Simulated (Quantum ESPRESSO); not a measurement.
# Sn (I4/mmm) in Quantum ESPRESSO: further runs, part 2 of 2

Quantum ESPRESSO 7.5.

## 3. Single point, LDA, 25.71 Å³/atom

pw.in reads:

```
&CONTROL
  calculation = 'scf'
  prefix = 'pwscf'
  outdir = './tmp'
  pseudo_dir = './pseudo'
  tstress = .true.
  disk_io = 'nowf'
/
&SYSTEM
  ibrav = 0
  nat = 1
  ntyp = 1
  ecutwfc = 68
  ecutrho = 544
  nbnd = 13
  occupations = 'smearing'
  smearing = 'fd'
  degauss = 0.00367493
/
&ELECTRONS
  conv_thr = 2d-10
  electron_maxstep = 120
  mixing_beta = 0.5
/
ATOMIC_SPECIES
Sn   118.7100 sn_lda_v1.4.uspp.F.UPF
CELL_PARAMETERS angstrom
  -1.9877657590    1.9877657590    1.6268574157
   1.9877657590   -1.9877657590    1.6268574157
   1.9877657590    1.9877657590   -1.6268574157
ATOMIC_POSITIONS crystal
Sn     0.0000000000    0.0000000000    0.0000000000
K_POINTS automatic
10 10 10 0 0 0
```

Potentials or basis: GBRV 1.5 LDA.

On the command line:

```
> OMP_NUM_THREADS=1 mpirun -n 2 pw.x -nk 2 -in pw.in > pw.out
```

pw.out:

```text
This program is part of the open-source Quantum ESPRESSO suite
     for quantum simulation of materials; please cite
[... 13 lines left out ...]
     --------------------
     sticks:   dense  smooth     PW     G-vecs:    dense   smooth      PW
     Sum        1417     703    253                37167    13089    2765

     Using Slab Decomposition

     bravais-lattice index     =            0
     lattice parameter (alat)  =       6.1377  a.u.
     unit-cell volume          =     173.5148 (a.u.)^3
     number of atoms/cell      =            1
     number of atomic types    =            1
     number of electrons       =        14.00
     number of Kohn-Sham states=           13
     kinetic-energy cutoff     =      68.0000  Ry
     charge density cutoff     =     544.0000  Ry
     scf convergence threshold =      2.0E-10
     mixing beta               =       0.5000
     number of iterations used =            8  plain     mixing
     Exchange-correlation=  SLA  PZ   NOGX NOGC
                           (   1   1   0   0   0   0   0)

     celldm(1)=   6.137710  celldm(2)=   0.000000  celldm(3)=   0.000000
     celldm(4)=   0.000000  celldm(5)=   0.000000  celldm(6)=   0.000000

     crystal axes: (cart. coord. in units of alat)
               a(1) = (  -0.612009   0.612009   0.500890 )
               a(2) = (   0.612009  -0.612009   0.500890 )
               a(3) = (   0.612009   0.612009  -0.500890 )

     reciprocal axes: (cart. coord. in units 2 pi/alat)
               b(1) = ( -0.000000  0.816982  0.998224 )
               b(2) = (  0.816982 -0.000000  0.998224 )
               b(3) = (  0.816982  0.816982  0.000000 )

     PseudoPot. # 1 for Sn read from file:
     sn_lda_v1.4.uspp.F.UPF
     Pseudo is Ultrasoft + core correction, Zval = 14.0
     Generated by new atomic code, or converted to UPF format
     Using radial grid of  891 points,  6 beta functions with:
                l(1) =   0
                l(2) =   0
                l(3) =   1
                l(4) =   1
                l(5) =   2
                l(6) =   2
     Q(r) pseudized with  8 coefficients,  rinner =    1.350   1.350   1.350
                                                       1.350   1.350

     atomic species   valence    mass     pseudopotential
     Sn               14.00   118.71000     Sn( 1.00)

     16 Sym. Ops., with inversion, found

   Cartesian axes

     site n.     atom                  positions (alat units)
         1        Sn     tau(   1) = (   0.0000000   0.0000000   0.0000000  )

     number of k points=   102  Fermi-Dirac smearing, width (Ry)=  0.0037

     Number of k-points >= 100: set verbosity='high' to print them.

     Dense  grid:    37167 G-vectors     FFT dimensions: (  45,  45,  45)

     Smooth grid:    13089 G-vectors     FFT dimensions: (  36,  36,  36)

     Initial potential from superposition of free atoms

     starting charge      13.0000, renormalised to      14.0000
     Starting wfcs are    9 randomized atomic wfcs +    4 random wfcs

     Self-consistent Calculation

     iteration #  1     ecut=    68.00 Ry     beta= 0.50
     Davidson diagonalization with overlap
     ethr =  1.00E-02,  avg # of iterations =  7.2

     total energy              =    -158.62525274 Ry
     estimated scf accuracy    <       1.15485953 Ry

     iteration #  2     ecut=    68.00 Ry     beta= 0.50
     Davidson diagonalization with overlap
     ethr =  8.25E-03,  avg # of iterations =  2.0

     total energy              =    -158.89948285 Ry
     estimated scf accuracy    <       0.01075377 Ry

     iteration #  3     ecut=    68.00 Ry     beta= 0.50
     Davidson diagonalization with overlap
     ethr =  7.68E-05,  avg # of iterations =  4.5

     total energy              =    -158.90057395 Ry
     estimated scf accuracy    <       0.00272720 Ry

     iteration #  4     ecut=    68.00 Ry     beta= 0.50
     Davidson diagonalization with overlap
     ethr =  1.95E-05,  avg # of iterations =  2.5

     total energy              =    -158.90096695 Ry
     estimated scf accuracy    <       0.00032487 Ry

     iteration #  5     ecut=    68.00 Ry     beta= 0.50
     Davidson diagonalization with overlap
     c_bands:  1 eigenvalues not converged
     ethr =  2.32E-06,  avg # of iterations =  4.7

     total energy              =    -158.90108388 Ry
     estimated scf accuracy    <       0.00002603 Ry

     iteration #  6     ecut=    68.00 Ry     beta= 0.50
     Davidson diagonalization with overlap
     ethr =  1.86E-07,  avg # of iterations =  1.6

     total energy              =    -158.90108133 Ry
     estimated scf accuracy    <       0.00000591 Ry

     iteration #  7     ecut=    68.00 Ry     beta= 0.50
     Davidson diagonalization with overlap
     ethr =  4.22E-08,  avg # of iterations =  2.1

     total energy              =    -158.90108327 Ry
     estimated scf accuracy    <       0.00000009 Ry

     iteration #  8     ecut=    68.00 Ry     beta= 0.50
     Davidson diagonalization with overlap
     ethr =  6.11E-10,  avg # of iterations =  2.8

     total energy              =    -158.90108330 Ry
     estimated scf accuracy    <          4.1E-09 Ry

     iteration #  9     ecut=    68.00 Ry     beta= 0.50
     Davidson diagonalization with overlap
     ethr =  2.93E-11,  avg # of iterations =  3.8

     total energy              =    -158.90108330 Ry
     estimated scf accuracy    <          1.7E-09 Ry

     iteration # 10     ecut=    68.00 Ry     beta= 0.50
     Davidson diagonalization with overlap
     ethr =  1.22E-11,  avg # of iterations =  2.0

     End of self-consistent calculation

     Number of k-points >= 100: set verbosity='high' to print the bands.

     the Fermi energy is    11.2997 ev

!    total energy              =    -158.90108330 Ry
     estimated scf accuracy    <          1.3E-10 Ry
     smearing contrib. (-TS)   =      -0.00029958 Ry
     internal energy E=F+TS    =    -158.90078372 Ry

     The total energy is F=E-TS. E is the sum of the following terms:
     one-electron contribution =     -51.33161232 Ry
     hartree contribution      =      36.18641741 Ry
     xc contribution           =     -42.42281232 Ry
     ewald contribution        =    -101.33277649 Ry

     convergence has been achieved in  10 iterations

     Computing stress (Cartesian axis) and pressure

          total   stress  (Ry/bohr**3)                   (kbar)     P=       -3.92
  -0.00006293  -0.00000000  -0.00000000           -9.26       -0.00       -0.00
  -0.00000000  -0.00006293  -0.00000000           -0.00       -9.26       -0.00
  -0.00000000  -0.00000000   0.00004598           -0.00       -0.00        6.76

=------------------------------------------------------------------------------=
   JOB DONE.
=------------------------------------------------------------------------------=
```

It took 22 s on 2 MPI ranks of Intel Xeon at 2.70GHz, shared host; peak memory 0.26 GiB.

Results:

```
Free energy            : -2161.9594 eV
Pressure               : -0.4 GPa
Band gap on the k mesh : none (metal or under the smearing width)
```

## 4. Single point, LDA, 26.26 Å³/atom

pw.in: that of step 3 with these lines changed.

```diff
@@ -27,5 +27,5 @@
 CELL_PARAMETERS angstrom
-  -1.9877657590    1.9877657590    1.6268574157
-   1.9877657590   -1.9877657590    1.6268574157
-   1.9877657590    1.9877657590   -1.6268574157
+  -2.0017645706    2.0017645706    1.6383145356
+   2.0017645706   -2.0017645706    1.6383145356
+   2.0017645706    2.0017645706   -1.6383145356
 ATOMIC_POSITIONS crystal
```

On the command line:

```
> OMP_NUM_THREADS=1 mpirun -n 2 pw.x -nk 2 -in pw.in > pw.out
```

It took 32 s on 2 MPI ranks of Intel Xeon at 2.70GHz, shared host; peak memory 0.26 GiB.

Results (log left out):

```
Free energy            : -2161.9568 eV
Pressure               : -1.6 GPa
Band gap on the k mesh : none (metal or under the smearing width)
```

## 5. Single point, LDA, 26.81 Å³/atom

pw.in: that of step 4 with these lines changed.

```diff
@@ -27,5 +27,5 @@
 CELL_PARAMETERS angstrom
-  -2.0017645706    2.0017645706    1.6383145356
-   2.0017645706   -2.0017645706    1.6383145356
-   2.0017645706    2.0017645706   -1.6383145356
+  -2.0155702798    2.0155702798    1.6496136136
+   2.0155702798   -2.0155702798    1.6496136136
+   2.0155702798    2.0155702798   -1.6496136136
 ATOMIC_POSITIONS crystal
```

On the command line:

```
> OMP_NUM_THREADS=1 mpirun -n 2 pw.x -nk 2 -in pw.in > pw.out
```

Wall time 31 s (2 MPI ranks of Intel Xeon at 2.70GHz, shared host); peak memory 0.28 GiB.

Results (log left out):

```
Free energy            : -2161.9505 eV
Pressure               : -2.6 GPa
Band gap on the k mesh : none (metal or under the smearing width)
```

## 6. Single point, LDA, 27.35 Å³/atom

pw.in: that of step 5 with these lines changed.

```diff
@@ -27,5 +27,5 @@
 CELL_PARAMETERS angstrom
-  -2.0155702798    2.0155702798    1.6496136136
-   2.0155702798   -2.0155702798    1.6496136136
-   2.0155702798    2.0155702798   -1.6496136136
+  -2.0291894110    2.0291894110    1.6607599896
+   2.0291894110   -2.0291894110    1.6607599896
+   2.0291894110    2.0291894110   -1.6607599896
 ATOMIC_POSITIONS crystal
```

Potentials or basis: GBRV 1.5 LDA.

On the command line:

```
> OMP_NUM_THREADS=1 mpirun -n 2 pw.x -nk 2 -in pw.in > pw.out
```

Wall time 29 s (2 MPI ranks of Intel Xeon at 2.70GHz, shared host); peak memory 0.28 GiB.

Results (log left out):

| Item | Value |
| --- | --- |
| Free energy | -2161.9409 eV |
| Pressure | -3.5 GPa |
| Band gap on the k mesh | none (metal or under the smearing width) |

## 7. Single point, LDA, 27.90 Å³/atom

pw.in: that of step 6 with these lines changed.

```diff
@@ -27,5 +27,5 @@
 CELL_PARAMETERS angstrom
-  -2.0291894110    2.0291894110    1.6607599896
-   2.0291894110   -2.0291894110    1.6607599896
-   2.0291894110    2.0291894110   -1.6607599896
+  -2.0426281431    2.0426281431    1.6717587207
+   2.0426281431   -2.0426281431    1.6717587207
+   2.0426281431    2.0426281431   -1.6717587207
 ATOMIC_POSITIONS crystal
```

On the command line:

```
> OMP_NUM_THREADS=1 mpirun -n 2 pw.x -nk 2 -in pw.in > pw.out
```

It took 29 s on 2 MPI ranks of Intel Xeon at 2.70GHz, shared host; peak memory 0.28 GiB.

It converged, with:

```
Free energy            : -2161.9285 eV
Pressure               : -4.2 GPa
Band gap on the k mesh : none (metal or under the smearing width)
```

## 8. Single point, LDA, 28.45 Å³/atom

pw.in: that of step 7 with these lines changed.

```diff
@@ -27,5 +27,5 @@
 CELL_PARAMETERS angstrom
-  -2.0426281431    2.0426281431    1.6717587207
-   2.0426281431   -2.0426281431    1.6717587207
-   2.0426281431    2.0426281431   -1.6717587207
+  -2.0558923339    2.0558923339    1.6826146010
+   2.0558923339   -2.0558923339    1.6826146010
+   2.0558923339    2.0558923339   -1.6826146010
 ATOMIC_POSITIONS crystal
```

On the command line:

```
> OMP_NUM_THREADS=1 mpirun -n 2 pw.x -nk 2 -in pw.in > pw.out
```

Run time: 37 s. Hardware: 2 MPI ranks of Intel Xeon at 2.70GHz, shared host; peak memory 0.28 GiB.

The run converged. Its results:

- Free energy: -2161.9136 eV
- Pressure: -4.9 GPa
- Band gap on the k mesh: none (metal or under the smearing width)

## 9. Single point, LDA, 28.99 Å³/atom

pw.in: that of step 8 with these lines changed.

```diff
@@ -27,5 +27,5 @@
 CELL_PARAMETERS angstrom
-  -2.0558923339    2.0558923339    1.6826146010
-   2.0558923339   -2.0558923339    1.6826146010
-   2.0558923339    2.0558923339   -1.6826146010
+  -2.0689875426    2.0689875426    1.6933321804
+   2.0689875426   -2.0689875426    1.6933321804
+   2.0689875426    2.0689875426   -1.6933321804
 ATOMIC_POSITIONS crystal
```

Potentials or basis: GBRV 1.5 LDA.

On the command line:

```
> OMP_NUM_THREADS=1 mpirun -n 2 pw.x -nk 2 -in pw.in > pw.out
```

It took 30 s on 2 MPI ranks of Intel Xeon at 2.70GHz, shared host; peak memory 0.3 GiB.

The run converged. Its results:

```yaml
Free_energy: -2161.8964 eV
Pressure: -5.5 GPa
Band_gap_on_the_k_mesh: none (metal or under the smearing width)
```

## 10. Equation of state, LDA

Potentials or basis: GBRV 1.5 LDA.

No new run: the results of the series are fitted here.

Results:

- Equilibrium volume: 25.63 Å³/atom (rough: see the caveat)
- Bulk modulus at fixed shape and positions: 58 GPa (rough)

Energy against volume, from the lowest point:
```tsv
volume (Å³/atom)	energy (meV/atom)
25.712	0.00
26.259	2.60
26.806	8.91
27.353	18.47
27.901	30.85
28.448	45.76
28.995	62.93
```

Caveat: the minimum lies near or beyond the end of the volumes run; the cell was scaled at fixed shape and fractional positions, which overstates the stiffness of a crystal with free parameters, most of all of layers and chains.

## 11. The reference run

An earlier run on the cell as given: functional PBEsol; potentials or basis GBRV 1.5 PBEsol; cutoff 925 eV; density cutoff 7401 eV; k mesh 10 × 10 × 10; occupations fermi-dirac, width 0.05 eV; no spin polarisation.

- Pressure: -2.2 GPa
- Band gap on the k mesh: none (metal or under the smearing width)

## 12. The runs side by side

```tsv
task	level	potentials or basis	form of the LDA correlation	gap on the mesh (eV)	pressure (GPa)
band structure	PBEsol	GBRV 1.5 PBEsol	-	none	-2.2
equation of state	LDA	GBRV 1.5 LDA	PZ81	-	-
single point	PBEsol	GBRV 1.5 PBEsol	-	none	-2.2
```

Alike in all rows: no spin polarisation; cell as given; k mesh 10 × 10 × 10; cutoff (eV) 925; smearing fermi-dirac 0.05 eV.

Caveats: spin-orbit coupling is left out, which moves the levels of the heavy elements (some runs); the minimum lies near or beyond the end of the volumes run (some runs); the cell was scaled at fixed shape and fractional positions, which overstates the stiffness of a crystal with free parameters, most of all of layers and chains (some runs).

Absolute energies hang on the potentials; compare differences alone.
